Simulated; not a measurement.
# TiS under compression: one row to predict

It was relaxed at this level from a Materials Project cell.

These are results of DFT PBE, scalar-relativistic, plane waves, PAW, not measurements. Cutoff 420 eV, Γ-centred 18×18×18 mesh (2-atom cell), Gaussian smearing of 0.10 eV, no spin polarisation.

```
Ti S
1.0
     3.26720    0.00000    0.00000
    -1.63360    2.82948    0.00000
     0.00000    0.00000    3.21977
Ti S
1 1
Cartesian
  1.6336 0.9432 0.0000
  0.0000 0.0000 1.6099
```

The cell was set to several volumes, with shape and atoms relaxed at each where symmetry leaves them free. Pressure is positive in compression, and energies count from the lowest row. No row has a gap on its mesh.

```csv
row,V (Å³/atom),P (GPa),ΔE (meV/atom)
1,13.097,23.36,116.5
2,13.543,?,?
3,13.990,9.85,26.1
4,14.436,4.55,6.2
5,14.883,0.03,0.0
6,15.329,-3.81,5.4
7,15.776,-7.09,20.8
8,16.371,-10.71,54.1
```

Question: Find B = −V·ΔP/ΔV from rows 4 and 6 and from rows 1 and 3, and from the two its slope B′ and its value B0 at zero pressure.

Answer: Rows 4 and 6 give −(14.436 + 15.329)/2 × (-3.81 − (4.55))/(15.329 − 14.436) = 139.3 GPa at a mean pressure of 0.37 GPa. Rows 1 and 3 give −(13.097 + 13.990)/2 × (9.85 − (23.36))/(13.990 − 13.097) = 204.9 GPa at a mean pressure of 16.61 GPa. So B′ = (204.9 − 139.3)/(16.61 − (0.37)) = 4.04 and B0 = 139.3 − 4.04 × (0.37) = 137.8 GPa. A third-order Birch–Murnaghan fit to all the energies gives B0 = 138.5 GPa and B′ = 4.3.

Question: Estimate the pressure and energy of row 2.

Answer: From row 5, V0 = 14.883 × (1 + (0.03)/137.8) = 14.886 Å³/atom. Murnaghan's form P = (B0/B′)·[(V0/V)^B′ − 1] gives (137.8/4.04) × [(14.886/13.543)^4.04 − 1] = 15.87 GPa; the computed pressure is 16.06 GPa, so the estimate is off by -0.19 GPa. The work of compression from row 3, with the mean of the two pressures, gives ΔE = 26.1 + (15.87 + 9.85)/2 × (13.990 − 13.543)/160.2 × 1000 = 62.0 meV/atom (1 eV/Å³ = 160.2 GPa); the computed value is 61.9 meV/atom.

The zero gap may come from the functional, which often closes small gaps, or the cell may be a true semimetal. All volumes keep the k mesh of the relaxed cell. A later test with randomly moved atoms came back to the same energy, though modes that don't fit the test's cell weren't probed.

Wall times with 2 atoms in the input, where recorded: PBE fixed-volume relaxation (7 runs), 51 to 74 s each; PBE cell relaxation, 58 s. They ran on one thread of Intel Xeon at 2.7 GHz. Launch command: `dft run input.yaml --threads 1 --pin off --max-ram 2560MiB --backend cpu --events-out ev --progress --plain --runs-dir out`. Each time covers all that its run computed. The hosts were shared with other jobs. The program was a development build.
